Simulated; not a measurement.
**ThSi2, one cell by several methods**

```xyz
3
Lattice="4.1360 0.0000 0.0000 -2.0680 3.5819 0.0000 0.0000 0.0000 4.1260" Properties=species:S:1:pos:R:3 pbc="T T T"
Th    0.0000    0.0000    0.0000
Si    0.0000    2.3879    2.0630
Si    2.0680    1.1940    2.0630
```

Atoms are numbered in the order listed.

The cell is COD entry 2310354, as deposited and not checked against the literature; nothing was relaxed.

Spin–orbit coupling is left out, though it moves levels of the heavy atoms by tenths of an eV or more.

Levels of theory: DFT, PBE, PAW with the program's default frozen-core files, scalar-relativistic; DFT, PBE, all-electron PAW with datasets made for the crystal, scalar-relativistic; DFT, PBE, all-electron LAPW, scalar-relativistic.

For PAW: a Γ-centred 9×9×8 k mesh, Fermi–Dirac smearing of 0.08 eV, cutoff 420 eV, no spin polarisation. The crystal-made all-electron datasets (AE datasets) take a cutoff of 280 eV at this cell. LAPW targets a basis error of 0.5 meV/atom. The runs share mesh, smearing and spin set-up. Plane-wave (PAW) pressures include the program's estimate of the Pulay term.

Stress and pressure are positive in compression.

Spin–orbit coupling is left out, which moves gradients at and beside heavy atoms by some per cent and at worst by a factor of two.

In a metal, gradients converge slowly with the k mesh: the values move by tens of per cent from one mesh to another, at times in sign, so only the comparison on one mesh counts.

Levels count from the Fermi level.

```csv
quantity,PAW,AE datasets,LAPW
pressure (GPa),0.59,0.62,0.62
stress xx (GPa),0.06,0.10,0.10
stress zz (GPa),1.63,1.67,1.67
highest filled level at K (eV),-0.056,-0.056,-0.056
lowest empty level at K (eV),0.534,0.535,0.535
highest filled level at H (eV),-2.367,-2.368,-2.368
lowest empty level at H (eV),0.749,0.751,0.751
highest filled level at L (eV),-0.223,-0.223,-0.223
lowest empty level at L (eV),1.789,1.794,1.795
field gradient Vzz at Th1 (10²¹ V/m²),-11.03,-11.13,–
field gradient Vzz at Si2 (10²¹ V/m²),-2.72,-2.78,–
```

PAW's pressure differs from the LAPW value by -0.04 GPa.

Cost: 3 timed runs behind this (inputs of 3 atoms) took 9.6 to 16 s of wall time each, on one thread (processor not recorded). The program was a development build.
